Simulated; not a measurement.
InRh:

```
In Rh
1.0
     3.19600    0.00000    0.00000
     0.00000    3.19600    0.00000
     0.00000    0.00000    3.19600
In Rh
1 1
Direct
  0.50000 0.50000 0.50000
  0.00000 0.00000 0.00000
```

Program: an electronic-structure code. Alike in all runs: potentials or basis built-in PAW; cell as given; k mesh 4 × 4 × 4; cutoff (eV) 420; smearing fermi-dirac 0.05 eV; the mesh is coarse, so values aren't converged. Hardware: 1 × NVIDIA H100 80GB HBM3 with 2 threads of AMD EPYC 7R13 Processor (Zen 3), on a shared host.

Problem. Order these runs on this cell by their wall time, lowest first.
A. task band structure; level HSEsol; spin off; points for each segment of the path 4
B. task single point; level PBE0; spin off
C. task single point; level HSE06; spin SOC, no magnetisation

Solution. B (7.4 s), A (19 s), C (50 s).

Caveats: all runs use coarse meshes.

Not every run made on this cell is shown here.
